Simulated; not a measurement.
Input and command of a calculation (plane waves; scalar-relativistic PAW potentials unless the input names others):

```yaml
crystal:
  lattice:
    - [5.9629, 0.0, 0.0]
    - [0.0, 5.9629, 0.0]
    - [0.0, 0.0, 5.9629]
  atoms:
    - { symbol: Ni, position: [0.0, 0.0, 0.0] }
    - { symbol: Ni, position: [0.5, 0.0, 0.5] }
    - { symbol: Ni, position: [0.5, 0.5, 0.0] }
    - { symbol: Ni, position: [0.0, 0.5, 0.5] }
    - { symbol: Se, position: [0.3773518069, 0.3773518069, 0.3773518069] }
    - { symbol: Se, position: [0.1226481931, 0.6226481931, 0.8773518069] }
    - { symbol: Se, position: [0.8773518069, 0.1226481931, 0.6226481931] }
    - { symbol: Se, position: [0.6226481931, 0.8773518069, 0.1226481931] }
    - { symbol: Se, position: [0.6226481931, 0.6226481931, 0.6226481931] }
    - { symbol: Se, position: [0.8773518069, 0.3773518069, 0.1226481931] }
    - { symbol: Se, position: [0.1226481931, 0.8773518069, 0.3773518069] }
    - { symbol: Se, position: [0.3773518069, 0.1226481931, 0.8773518069] }
basis:
  ecutwfc: 420
kpoints:
  mp_grid: { grid: [6, 6, 6] }
hamiltonian:
  xc: pbe
scf:
  occupations: { method: gaussian, width: 0.1 }
  max_iter: 75
output:
  forces: true
  eigenvalues: true
  stress: true
total_charge: 10
```

```bash
dft run input.yaml --threads 2 --pin off --max-ram 5120MiB --backend cpu --events-out ev --progress --plain --runs-dir out
```

Abridged log:
```
Pseudopotentials: kind: paw
Pseudopotential: Ni, paw, valence charge 18, recommended cutoff 420 eV (normal)
Pseudopotential: Se, paw, valence charge 16, recommended cutoff 420 eV (normal)
Functional definition: PBE
Crystal: 12 atoms, lattice volume = 212.018 Å³
Basis set: ecut = 420 eV, 4139 PW (Γ), exchange–correlation on 80×80×80 points (8 copies of the dense FFT grid, shifted against one another)
Bands: 114, of which v1, the nominal top of the filled ones, is band 95 counted from 1 (94 counted from 0)
Symmetry: 24 space group operations
Space group: Pa-3 (ITA 205), of the structure as read, at distance tolerance 6.0e-5 Å
k-points: 24 of 216
Initial density: superposition of atomic densities (neutral atoms scaled as one to the charged cell's electrons: chi_scale 0, normalization atom), corrected by the library's trained network
Initial wavefunctions: pseudopotential atomic-orbital guess
Functional: x = pbe(κ = 0.804, μ = 0.21951497), c = pbe(β = 0.06672455)
SCF iter   1: F=—  HF=-67326.177951 eV  |F-HF|=—  |Δ(HF+E_count)|=         —  Δρ=5.17e-1  dr2=3.76e2  ethr=1.77e-3  ⟨swp⟩=5.3  Hψ=9387  notcnv=0  defer=76
SCF iter   2: F=—  HF=-67274.261629 eV  |F-HF|=—  |Δ(HF+E_count)|=    5.19e1  Δρ=5.62e-1  dr2=4.76e2  ethr=1.77e-3  ⟨swp⟩=8.3  Hψ=8568  notcnv=0  defer=278
SCF iter   3: F=—  HF=-67239.399944 eV  |F-HF|=—  |Δ(HF+E_count)|=    3.49e1  Δρ=1.68e-1  dr2=5.58e1  ethr=1.77e-3  ⟨swp⟩=4.1  Hψ=7305  notcnv=0  defer=243
SCF iter   4: F=—  HF=-67235.879591 eV  |F-HF|=—  |Δ(HF+E_count)|=    3.52e0  Δρ=2.87e-1  dr2=1.32e2  ethr=1.77e-3  ⟨swp⟩=5.9  Hψ=6857  notcnv=0  defer=216  recentre
SCF iter   5: F=—  HF=-67229.616841 eV  |F-HF|=—  |Δ(HF+E_count)|=    6.26e0  Δρ=7.80e-2  dr2=1.02e1  ethr=1.77e-3  ⟨swp⟩=3.9  Hψ=5927  notcnv=0  defer=250
SCF iter   6: F=—  HF=-67230.415293 eV  |F-HF|=—  |Δ(HF+E_count)|=   7.98e-1  Δρ=1.19e-1  dr2=2.43e1  ethr=1.77e-3  ⟨swp⟩=2.2  Hψ=3362  notcnv=0  defer=238
SCF iter   7: F=—  HF=-67229.421703 eV  |F-HF|=—  |Δ(HF+E_count)|=   9.94e-1  Δρ=5.06e-2  dr2=4.61e0  ethr=1.77e-3  ⟨swp⟩=2.8  Hψ=3241  notcnv=0  defer=238
SCF iter   8: F=—  HF=-67229.156475 eV  |F-HF|=—  |Δ(HF+E_count)|=   2.65e-1  Δρ=9.31e-3  dr2=1.91e-1  ethr=1.77e-3  ⟨swp⟩=2.0  Hψ=3346  notcnv=0  defer=240
SCF iter   9: F=—  HF=-67229.159082 eV  |F-HF|=—  |Δ(HF+E_count)|=   2.61e-3  Δρ=5.26e-3  dr2=3.88e-2  ethr=1.00e-4  ⟨swp⟩=2.0  Hψ=2808  notcnv=0  defer=240
SCF iter  10: F=—  HF=-67229.160357 eV  |F-HF|=—  |Δ(HF+E_count)|=   1.28e-3  Δρ=4.74e-3  dr2=3.78e-2  ethr=2.04e-5  ⟨swp⟩=2.0  Hψ=3286  notcnv=0  defer=240
SCF iter  11: F=—  HF=-67229.159445 eV  |F-HF|=—  |Δ(HF+E_count)|=   9.12e-4  Δρ=2.34e-3  dr2=9.47e-3  ethr=1.99e-5  ⟨swp⟩=1.0  Hψ=2529  notcnv=0  defer=240
SCF iter  12: F=—  HF=-67229.159469 eV  |F-HF|=—  |Δ(HF+E_count)|=   2.45e-5  Δρ=9.49e-4  dr2=1.57e-3  ethr=4.99e-6  ⟨swp⟩=1.0  Hψ=2496  notcnv=0  defer=240
SCF iter  13: F=—  HF=-67229.159469 eV  |F-HF|=—  |Δ(HF+E_count)|=   3.71e-7  Δρ=1.69e-4  dr2=5.91e-5  ethr=8.29e-7  ⟨swp⟩=1.2  Hψ=2514  notcnv=0  defer=240
SCF iter  14: F=—  HF=-67229.158912 eV  |F-HF|=—  |Δ(HF+E_count)|=   5.57e-4  Δρ=2.91e-5  dr2=2.06e-6  ethr=3.11e-8  ⟨swp⟩=2.0  Hψ=4130  notcnv=0  defer=240
SCF iter  15: F=—  HF=-67229.158913 eV  |F-HF|=—  |Δ(HF+E_count)|=   7.81e-7  Δρ=1.02e-5  dr2=1.57e-7  ethr=1.09e-9  ⟨swp⟩=2.0  Hψ=3466  notcnv=0  defer=240
SCF iter  16: F=-67229.158913 eV  HF=-67229.158913 eV  |F-HF|=6.75e-9  |Δ(HF+E_count)|=   1.34e-7  Δρ=2.22e-6  dr2=7.92e-9  ethr=5.26e-11  ⟨swp⟩=11.0  Hψ=13690  notcnv=0
SCF 1 converged in 16 iterations: F = -67229.158913 eV  dr2 = 7.92e-9
SCF converged after 16 iterations
Free energy (F): -67229.158913 eV
Harris-Foulkes:  -67229.158913 eV  (|F-HF|=6.75e-9)
Internal energy: -67229.117132 eV  (E = F + TS)
E sigma→0 (E₀):  -67229.138022 eV
Entropy (-TS):   -0.041781 eV (-3.482 meV/atom)
Fermi energy:    10.375642 eV
--- Forces (eV/Å), atoms counted from 1 ---
  atom   1  Ni     0.00000000     0.00000000     0.00000000
  atom   2  Ni     0.00000000     0.00000000     0.00000000
  atom   3  Ni     0.00000000     0.00000000     0.00000000
  atom   4  Ni     0.00000000     0.00000000     0.00000000
  atom   5  Se     0.32606551     0.32606551     0.32606551
  atom   6  Se    -0.32606551    -0.32606551     0.32606551
  atom   7  Se     0.32606551    -0.32606551    -0.32606551
  atom   8  Se    -0.32606551     0.32606551    -0.32606551
  atom   9  Se    -0.32606551    -0.32606551    -0.32606551
  atom  10  Se     0.32606551     0.32606551    -0.32606551
  atom  11  Se    -0.32606551     0.32606551     0.32606551
  atom  12  Se     0.32606551    -0.32606551     0.32606551
--- Stress (GPa, compression-positive) ---
       -1.674280       0.000000       0.000000
        0.000000      -1.674280       0.000000
        0.000000       0.000000      -1.674280
  P = ⅓ Tr σ = -1.6743 GPa (-16.743 kbar)
```

Problem. What is wrong with this input?

Solution. The fault is a net charge on a solid that should be neutral, 10 electrons a cell too few, offset by a uniform background, so that energy and pressure hang on that convention (total_charge: not typed → 10, the first being the value of the sound run). Setting it back cures it. The run converged all the same, with a total energy on another zero, pressure -1.67 GPa (with the neutralising background of the charged cell), largest force 0.565 eV/Å, no gap on the mesh, so convergence alone doesn't show that an input is right. A reference run on usual settings, whose relaxation ended at this geometry, converged, and the end of its own relaxation has pressure -0.96 GPa, largest force 0.003 eV/Å, no gap on the mesh (its cell was held, or driven to that pressure on purpose).

It took 33 s on 2 threads of Arm Neoverse V1, with other jobs on the host, peak memory 0.8 GiB.